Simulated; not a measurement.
# Co: stiffness from a series of strains

```
CELL_PARAMETERS angstrom
2.51900 0.00000 0.00000
-1.25950 2.18152 0.00000
0.00000 0.00000 4.09100
ATOMIC_POSITIONS crystal
Co 0.33333 0.66667 0.25000
Co 0.66667 0.33333 0.75000
```

Atom numbers follow the list: Co1, Co2.

The cell comes from COD entry 9011615, which wasn't checked; take it as a given geometry. It differs from other determinations.

These are results of an electronic-structure code, DFT, PBE, all-electron LAPW, scalar-relativistic, not measurements.

Numerical set-up: a Γ-centred 19×19×10 k mesh, Fermi–Dirac smearing of 0.05 eV, basis error target 0.5 meV/atom, spin-polarised from start moments Co1 2, Co2 2 μB.

The strain is applied along the Cartesian axes of the cell as listed (the other components stay zero). Fractional coordinates are held (clamped ions).

σ is the change of stress from the unstrained cell, whose pressure is -6.74 GPa (positive in compression); in σ tension is positive, so slopes are stress–strain coefficients at that pressure. In a metal the k mesh adds noise.

Only quantities that a quadratic follows smoothly over the whole series are listed; rougher ones are left out.

```
    εzz  σzz (GPa)  σxx (GPa)
-0.0300     -11.72      -3.17
-0.0200      -7.44      -2.02
-0.0100      -3.53      -0.96
 0.0000       0.00       0.00
 0.0200       6.11       1.65
 0.0300       8.85       2.37
```

Fit the series and read off the stiffness at zero strain.

Least-squares fits y = p0 + p1 x + p2 x² to the rows give σzz (GPa): p1 = 341, p2 = -1600; σxx (GPa): p1 = 92.1, p2 = -450. So C33 = 341 GPa and C13 = 92 GPa, for these axes.

One run, at εzz = 0.0100, is withheld. Predict its row.

The fits give 3.26, 0.88; the run gave 3.18, 0.87.

Time and hardware: 7 timed runs behind this (inputs of 2 atoms) needed 76 s to 1.7 min of wall time each (median 78 s), on one thread of Intel Xeon Platinum 8488C (Sapphire Rapids), where recorded. Some hosts were shared with other jobs. The program was a development build.
